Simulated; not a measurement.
SiC (Moissanite): the effect of functional

The system is SiC (Moissanite).

```xyz
4
Lattice="3.0344 0.0000 0.0000 -1.5172 2.6279 0.0000 0.0000 0.0000 4.9798" Properties=species:S:1:pos:R:3 pbc="T T T"
Si    1.5172    0.8760    2.4899
Si    0.0000    1.7519    0.0000
C     1.5172    0.8760    4.4071
C     0.0000    1.7519    1.9172
```

The cell isn't the ideal one: volume scaled by 0.96.

Alike in all runs:

| Property | Result |
| --- | --- |
| Program | unnamed code |
| Task | single point |
| Potentials or basis | all-electron LAPW, scalar-relativistic |
| Basis error allowed | 0.002 eV/atom |
| k mesh | 10 × 10 × 5 |
| Occupations | fermi-dirac, width 0.05 eV |
| Spin | no spin polarisation |

Task: One run gave: gap on the mesh 2.26 eV; pressure 10.0 GPa; largest force 0.81 eV/Å. Which functional did it use?
A. r2SCAN
B. PBEsol
C. LDA

Result: B.

```tsv
functional	cutoff	gap on the mesh (eV)	pressure (GPa)	largest force (eV/Å)
LDA	337 eV (chosen from the basis error)	2.30	5.5	0.80
PBEsol	335 eV (chosen from the basis error)	2.26	10.0	0.81
r2SCAN	335 eV (chosen from the basis error)	2.80	10.3	0.83
```

Caveats: an odd mesh through Γ misses points on the zone boundary, where band edges often lie.

Wall time of the runs with 4 atoms in the input: PBEsol single point, 3 s; LDA single point, 3.2 s; r2SCAN single point, 3.4 s. They ran on 2 threads of AMD EPYC 9R45 (Zen 5). Each time covers all that its run computed. The hosts were shared, and the program was a development build.
